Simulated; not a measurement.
GdPd3:

```xyz
4
Lattice="4.0800 0.0000 0.0000 0.0000 4.0800 0.0000 0.0000 0.0000 4.0800" Properties=species:S:1:pos:R:3 pbc="T T T"
Gd    0.0000    0.0000    0.0000
Pd    2.0400    2.0400    0.0000
Pd    2.0400    0.0000    2.0400
Pd    0.0000    2.0400    2.0400
```

* Program: an electronic-structure code
* Task: relaxation of cell and atoms
* Functional: BLYP
* Dispersion: D4
* Potentials or basis: built-in PAW
* Cutoff: 420 eV (not typed: the program's choice for these potentials)
* k mesh: 7 × 7 × 7
* Occupations: fermi-dirac, width 0.05 eV
* Spin: collinear spin, ferromagnetic start
* Starting moments: [7.0, 0.0, 0.0, 0.0] μB

At the start: volume 16.98 Å³/atom.

**Question.** How do energy, volume and symmetry change on relaxing?

**Answer.** It ends after 4 steps and the volume is 17.83 Å³/atom (+5.0 %); space group Pm-3m (No. 221, to 0.05 Å); moment 7.03 μB per cell.

Step by step:
```csv
step,energy change (eV),largest force (eV/Å),volume (Å³)
1,0.0000,0.0000,67.92
2,-0.0654,0.0000,71.80
3,-0.0670,0.0000,71.31
4,-0.0681,0.0000,71.31
```

Final structure:
```
Gd Pd
1.0
     4.14678    0.00000    0.00000
     0.00000    4.14678    0.00000
     0.00000    0.00000    4.14678
Gd Pd
1 3
Direct
  0.00000 0.00000 0.00000
  0.50000 0.50000 0.00000
  0.50000 0.00000 0.50000
  0.00000 0.50000 0.50000
```

Caveat: the plane-wave basis is chosen anew once the cell has moved, so the energies of steps on either side of that aren't comparable; without U or exact exchange the f levels are misplaced, which can shift volumes; the PAW data sets come from PBE, with cores solved anew for the run's functional, which leaves a small shift of forces and pressure.

Run time: the BLYP+D4 cell relaxation behind this (4 atoms in its input) needed 16 s on 2 threads of AMD EPYC 7R13 (Zen 3), with a peak memory of 0.52 GiB. Launch command: `dft run input.yaml --threads 2 --pin off --max-ram 5632MiB --backend cpu --events-out ev --progress --plain --runs-dir out`. The host was shared, and the program was a development build.
